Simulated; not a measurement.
**CaAlF₅: a run for the field gradients**

```yaml
crystal:
  lattice:
    - [4.3649406811, -3.1533597318, 0.0]
    - [4.3649406811, 3.1533597318, 0.0]
    - [-3.0833046375, 0.0, 6.6385261502]
  atoms:
    - { symbol: Ca, position: [0.54506948, 0.45493052, 0.75] }
    - { symbol: Ca, position: [0.45493052, 0.54506948, 0.25] }
    - { symbol: Al, position: [0.0, 0.0, 0.0] }
    - { symbol: Al, position: [0.0, 0.0, 0.5] }
    - { symbol: F, position: [0.2041895, 0.23947548, 0.11364324] }
    - { symbol: F, position: [0.76052452, 0.7958105, 0.38635676] }
    - { symbol: F, position: [0.7958105, 0.76052452, 0.88635676] }
    - { symbol: F, position: [0.23947548, 0.2041895, 0.61364324] }
    - { symbol: F, position: [0.0594258, 0.9405742, 0.25] }
    - { symbol: F, position: [0.9405742, 0.0594258, 0.75] }
    - { symbol: F, position: [0.27189829, 0.70499521, 0.52774855] }
    - { symbol: F, position: [0.29500479, 0.72810171, 0.97225145] }
    - { symbol: F, position: [0.72810171, 0.29500479, 0.47225145] }
    - { symbol: F, position: [0.70499521, 0.27189829, 0.02774855] }
kpoints:
  mp_grid: { grid: [4, 4, 3] }
scf:
  occupations: { method: fermi_dirac, width: 0.02 }
  mixing: { algorithm: broyden, beta: 1.5, ndim: 1, preconditioner: none }
  max_iter: 80
hamiltonian:
  xc: pbe
  pseudopotentials: { kind: paw }
output:
  forces: true
  stress: true
  populations: true
  efg:
    quadrupole_moments_barn: { Ca: -0.0408, Al: 0.1466 }
    contact_densities: true
```

```sh
dft run input.yaml --threads 1 --pin off --max-ram 2560MiB --backend cpu --events-out ev --progress --plain --runs-dir out
```

Question: Does this calculation finish, and if not, why?

Answer: The program refused the input. The input holds mixing far too strong. The program says:

```
Error: invalid value for `scf.mixing.beta`: must be finite and in (0, 1]; got 1.5
```

Against a sound input the change was `scf.mixing`: not typed → {algorithm: broyden, beta: 1.5, ndim: 1, preconditioner: none}; `scf.max_iter`: not typed → 80.

With the sound settings the run converges and gives V_zz (10²¹ V/m²) Ca -2.05 (η 0.78), Al 2.41 (η 0.86), F5 8.28 (η 0.08), F9 9.96 (η 0.54), F11 6.61 (η 0.75); a site carries the number of its first atom in the input. The largest force is 0.3 eV/Å, so the atoms aren't at the calculated equilibrium and relaxing them would move these values.
